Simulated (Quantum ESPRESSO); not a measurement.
The system is Bi2O3.

```
Bi O
1.0
     3.85352    0.00000    0.00000
    -1.92676    3.33725    0.00000
     0.00000    0.00000    5.92726
Bi O
2 3
Direct
  0.33333 0.66667 0.24352
  0.66667 0.33333 0.75648
  0.00000 0.00000 0.00000
  0.33333 0.66667 0.63152
  0.66667 0.33333 0.36848
```

Measurements of this composition are mostly on another form, of space group No. 14.

Base run:

- Program: Quantum ESPRESSO 7.5
- Functional: LDA
- Potentials or basis: PseudoDojo 0.4.1 SR LDA standard
- Cutoff: 1143 eV
- Density cutoff: 4572 eV
- k mesh: 8 × 8 × 5
- Occupations: fermi-dirac, width 0.05 eV
- Spin: no spin polarisation

Its results: band gap on the k mesh 1.27 eV, indirect (least direct gap 1.72 eV); pressure -3.9 GPa; largest force 0.016 eV/Å.

**Question.** The run is repeated on the same cell with these changes: functional from LDA to PBEsol; potentials or basis from PseudoDojo 0.4.1 SR LDA standard to PseudoDojo 0.4.1 SR PBEsol standard. What comes out?

**Answer.** Band gap on the k mesh 1.24 eV, indirect (least direct gap 1.69 eV); pressure -0.1 GPa; largest force 0.163 eV/Å.

Caveats: spin-orbit coupling is left out, which as a rule narrows the gap of such compounds by several tenths of an eV; the mesh misses the band edges, which the band path finds closer together.

Wall-clock times with 5 atoms in the input: LDA band structure, 81 s; PBEsol band structure, 82 s. They ran on 2 MPI ranks of AMD EPYC 9R45 (Zen 5). Each time covers all that its run computed. The hosts were shared, so the times are rough.
